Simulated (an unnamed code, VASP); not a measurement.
## Two plane-wave programs on AlH3

Contents of INCAR:

```
  ALGO = Fast
  EDIFF = 1E-7
  EDIFFG = -0.02
  ENCUT = 520
  GGA = PE
  IBRION = 2
  ISIF = 2
  ISMEAR = -1
  LASPH = True
  LCHARG = False
  LREAL = Auto
  LWAVE = False
  NELM = 100
  NSW = 80
  PREC = Accurate
  SIGMA = 0.02
```

The input KPOINTS:

```
k-points
0
Gamma
  5 4 4
```

File POSCAR:

```
AlH3
1.0
    5.3806200000      0.0000000000      0.0000000000
    0.0000000000      7.3555300000      0.0000000000
    0.0000000000      0.0000000000      5.7750900000
Al H
6 18
Direct
    0.0000000000      0.0000000000      0.5000000000
    0.5000000000      0.5000000000      0.0000000000
    0.7874200000      0.0848600000      0.0000000000
    0.2125800000      0.9151400000      0.0000000000
    0.2874200000      0.4151400000      0.5000000000
    0.7125800000      0.5848600000      0.5000000000
    0.0000000000      0.5000000000      0.5000000000
    0.5000000000      0.0000000000      0.0000000000
    0.7622000000      0.0777000000      0.3088000000
    0.2378000000      0.9223000000      0.3088000000
    0.2622000000      0.4223000000      0.1912000000
    0.7378000000      0.5777000000      0.1912000000
    0.2378000000      0.9223000000      0.6912000000
    0.7622000000      0.0777000000      0.6912000000
    0.7378000000      0.5777000000      0.8088000000
    0.2622000000      0.4223000000      0.8088000000
    0.0936000000      0.1302000000      0.0000000000
    0.9064000000      0.8698000000      0.0000000000
    0.5936000000      0.3698000000      0.5000000000
    0.4064000000      0.6302000000      0.5000000000
    0.6250000000      0.2775000000      0.0000000000
    0.3750000000      0.7225000000      0.0000000000
    0.1250000000      0.2225000000      0.5000000000
    0.8750000000      0.7775000000      0.5000000000
```

Input for the unnamed code:

```yaml
crystal:
  lattice:
    - [5.38062, 0.0, 0.0]
    - [0.0, 7.35553, 0.0]
    - [0.0, 0.0, 5.77509]
  atoms:
    - { symbol: Al, position: [0.0, 0.0, 0.5] }
    - { symbol: Al, position: [0.5, 0.5, 0.0] }
    - { symbol: Al, position: [0.78742, 0.08486, 0.0] }
    - { symbol: Al, position: [0.21258, 0.91514, 0.0] }
    - { symbol: Al, position: [0.28742, 0.41514, 0.5] }
    - { symbol: Al, position: [0.71258, 0.58486, 0.5] }
    - { symbol: H, position: [0.0, 0.5, 0.5] }
    - { symbol: H, position: [0.5, 0.0, 0.0] }
    - { symbol: H, position: [0.7622, 0.0777, 0.3088] }
    - { symbol: H, position: [0.2378, 0.9223, 0.3088] }
    - { symbol: H, position: [0.2622, 0.4223, 0.1912] }
    - { symbol: H, position: [0.7378, 0.5777, 0.1912] }
    - { symbol: H, position: [0.2378, 0.9223, 0.6912] }
    - { symbol: H, position: [0.7622, 0.0777, 0.6912] }
    - { symbol: H, position: [0.7378, 0.5777, 0.8088] }
    - { symbol: H, position: [0.2622, 0.4223, 0.8088] }
    - { symbol: H, position: [0.0936, 0.1302, 0.0] }
    - { symbol: H, position: [0.9064, 0.8698, 0.0] }
    - { symbol: H, position: [0.5936, 0.3698, 0.5] }
    - { symbol: H, position: [0.4064, 0.6302, 0.5] }
    - { symbol: H, position: [0.625, 0.2775, 0.0] }
    - { symbol: H, position: [0.375, 0.7225, 0.0] }
    - { symbol: H, position: [0.125, 0.2225, 0.5] }
    - { symbol: H, position: [0.875, 0.7775, 0.5] }
kpoints:
  mp_grid: { grid: [5, 4, 4] }
scf:
  occupations: { method: fermi_dirac, width: 0.02 }
hamiltonian:
  xc: pbe
  pseudopotentials: { kind: paw }
output:
  forces: true
  stress: true
  populations: true
  efg:
    quadrupole_moments_barn: { Al: 0.1466, H: 0.00285783 }
    contact_densities: true
  write_density: true
  write_potential: true
  elf: true
  volumetric_format: npy
relax:
  f_tol: 0.02
  max_steps: 60
```

Alike in both runs: task relaxation of the atoms; functional PBE; k mesh 5 × 4 × 4; occupations fermi-dirac, width 0.02 eV; no spin polarisation.

|  | VASP | unnamed code |
| --- | --- | --- |
| version | VASP 6.6.1 | unnamed code |
| potentials or method | VASP PAW PBE potentials, release 64 (Al, H) | plane-wave PAW, scalar-relativistic |
| plane-wave cutoff (eV) | 520 | 420 |
| valence electrons in the cell | 36 | 36 |

|  | VASP | unnamed code | unnamed code less VASP |
| --- | --- | --- | --- |
| gap on the k mesh at the Fermi level, each at its own relaxed structure (eV) | 3.32 | 3.33 | +0.008 |
| energy change over the relaxation (meV/atom) | -36 | -36 | 0.0 |

The unnamed code warned: «stress_scf_threshold_loose».

Caveats: an odd mesh through Γ misses points on the zone boundary, where band edges often lie.

How long it took:

|  | unnamed code | VASP |
| --- | --- | --- |
| wall time | 76 s | not given |
| run on | 1 thread | 1 core |
| processor | not recorded | AMD EPYC 7R43 (Zen 3) |
| launch command | `dft run input.yaml --threads 1 --pin off --max-ram 2560MiB --backend cpu --events-out ev --progress --plain --runs-dir out` | `mpirun -np 1 vasp_std > vasp.out` |

Each run was timed once on a shared host, so it is rough. The unnamed code's time covers its whole relaxation, of 5 steps. The unnamed code was a development build.
